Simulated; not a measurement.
Runs of the program on Cu. It takes space group Fm-3m (No. 225, cubic). Conventional cell: a = 3.615 Å, b = 3.615 Å, c = 3.615 Å, α = 90.00°, β = 90.00°, γ = 90.00°. Cu (site symmetry m-3m) is surrounded by 12 Cu at 2.56 Å.

| task | level | cell | cutoff (eV) | basis error allowed | gap on the mesh (eV) | pressure (GPa) | V0 of scaled cells (Å³/atom) | B0 (GPa) |
| --- | --- | --- | --- | --- | --- | --- | --- | --- |
| band structure | r2SCAN | as given | 295 | 0.001 eV/atom | - | -5.0 | - | - |
| equation of state | PBEsol | as given | - | 0.0005 eV/atom | - | - | 11.31 | (a) |
| equation of state | r2SCAN | as given | - | 0.001 eV/atom | - | - | (b) | 162 |
| single point | PBEsol | as given | 295 | 0.001 eV/atom | none | -6.6 | - | - |
| band structure | PBEsol | as given | 295 | 0.001 eV/atom | - | -6.6 | - | - |
| single point | PBEsol | cell strained at random at fixed volume | 302 | 0.001 eV/atom | none | -6.5 | - | - |

Alike in all rows: potentials or basis all-electron LAPW, scalar-relativistic; no spin polarisation; k mesh 13 × 13 × 13; smearing fermi-dirac 0.05 eV.

Question: Fill in the values left out.

Answer: (a) 169; (b) 11.42.

A gap of «none» marks a metal or a gap under the smearing width.

Wall-clock times: PBEsol band structure, 4.5 s; r2SCAN band structure, 5.9 s; PBEsol single point (2 runs), 4.7 to 55 s each; PBEsol equation of state, 35 s; r2SCAN equation of state, 69 s. They ran on one thread of various AMD EPYC and Intel Xeon processors. Each time covers all that its run computed. The hosts were shared, and the program was a development build.
